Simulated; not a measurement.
# Na4FeO3: Contact hyperfine fields

Cell: a Materials Project structure (computed, not necessarily an observed phase), taken as it stands.

```
Na Fe O
1.0
     5.41532   -2.87298    0.00000
     5.41532    2.87298    0.00000
    -3.32379    0.00000    7.47583
Na Fe O
8 2 6
Direct
  0.27718 0.94555 0.94928
  0.72720 0.03887 0.03132
  0.94555 0.27718 0.44928
  0.09888 0.51820 0.84917
  0.51820 0.09888 0.34917
  0.86682 0.54620 0.13036
  0.03887 0.72720 0.53132
  0.54620 0.86682 0.63036
  0.62942 0.33102 0.74571
  0.33102 0.62942 0.24571
  0.88280 0.98802 0.79373
  0.31532 0.31677 0.60819
  0.31677 0.31532 0.10819
  0.98802 0.88280 0.29373
  0.63863 0.66039 0.34374
  0.66039 0.63863 0.84374
```

Sites (sets of like atoms) are named by element and the number of their first atom in this list.

Computed with an electronic-structure code: DFT, PBE, plane waves and PAW, scalar-relativistic, collinear spin, 420 eV cutoff, Γ-centred 4×4×3 k-points, Fermi–Dirac smearing 0.02 eV. Start moments as typed (μB): 0 0 0 0 0 0 0 0 -4 4 0 0 0 0 0 0 by atom.

B_c = (2μ₀/3)μB(ρ↑ − ρ↓), with the spin density averaged over the Thomson radius around the nucleus, 7.77 T per e/Å³, positive along the up direction of the run. The valence column is what the valence and semicore waves of the PAW files give as listed; the rest comes from solving these waves and the inner shells again in each spin's potential.

(1) Give the site moments and the Fermi-contact fields.

Answers

(1) The cell's net moment is 0.00 μB. One atom of each set is listed; on Na1, Na4, Na6, Fe, O11, O12 and O15 some atoms of the set carry the same values with the opposite sign.

```tsv
site	atom	m (μB)	B_c (T)	valence column (T)	rest (T)
Na1	1	0.00	-0.1	-0.1	0.0
Na2	2	0.00	0.0	0.0	0.0
Na4	4	0.00	-0.9	-0.9	0.0
Na6	6	0.00	0.9	0.9	0.0
Fe	9	-3.02	27.9	-35.0	62.9
O11	11	-0.18	-2.9	-5.2	2.3
O12	12	-0.18	-3.4	-5.6	2.2
O15	15	0.16	1.4	3.5	-2.1
```

On Fe the field amounts to -9.2 T per μB of the site's moment: core polarisation sets it against the moment.

The magnetic order is the one that the run reached from its start moments, not necessarily the measured one. Semilocal functionals underestimate core polarisation, so for a given moment the contact field on a magnetic ion comes out too small, by up to a factor of two. Orbital and dipolar fields are left out; they are small for half-filled shells and for d³ or d⁸ ions in regular octahedra, but can rival the contact field on other open-shell ions. Fields under about 2 T can be off by more than a tenth. The zeros on Na2 can come from up and down neighbours that cancel in this order.

Cost: the run behind this (16 atoms in its input) took 3.3 min of wall time on one thread of Arm Neoverse V2, with a peak memory of 1 GiB. The command was `dft run input.yaml --threads 1 --pin off --max-ram 3072MiB --backend cpu --events-out ev --progress --plain --runs-dir out`. The host was shared with other jobs. The program was a development build.
